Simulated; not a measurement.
A plane-wave DFT run (scalar-relativistic PAW potentials unless the input names others): input and command.

```yaml
crystal:
  lattice:
    - [0.0, -2.5488057612, -2.5488057612]
    - [-2.5488057612, 0.0, -2.5488057612]
    - [2.5488057612, 2.5488057612, -5.0976115224]
  atoms:
    - { symbol: Hf, position: [-0.0004661181, -0.0004661181, 0.0013983709] }
    - { symbol: Hf, position: [0.5004661181, 0.5004661181, 0.4986016291] }
    - { symbol: O, position: [0.1207530317, 0.1207530317, 0.637741635] }
    - { symbol: O, position: [0.6292469683, 0.6292469683, 0.112258365] }
    - { symbol: O, position: [0.3792469683, 0.3792469683, 0.862258365] }
    - { symbol: O, position: [0.8707530317, 0.8707530317, 0.387741635] }
basis:
  ecutwfc: "400 K"
kpoints:
  mp_grid: { grid: [6, 6, 8] }
hamiltonian:
  xc: pbe
scf:
  occupations: { method: gaussian, width: 0.05 }
  max_iter: 50
output:
  forces: true
  eigenvalues: true
  stress: true
```

```bash
dft run input.yaml --threads 2 --pin off --max-ram 5120MiB --backend cpu --events-out ev --progress --plain --runs-dir out
```

What will the program do with this input?

The program refuses it, because of a cutoff in the wrong unit (basis.ecutwfc: 420 → "400 K"). With the sound run's settings it is accepted.

Abridged log:
```
Error: inconsistent input (basis.ecutwfc, kpoints): the smallest per-k basis holds n_pw = 0 plane waves (k-point 1, counted from 0 among those solved) but the deck needs at least 39 band(s) per channel, and no run solves more bands than the smallest per-k basis has plane waves; raise basis.ecutwfc until the smallest per-k basis, which caps the automatic band count, holds at least 39 plane waves
```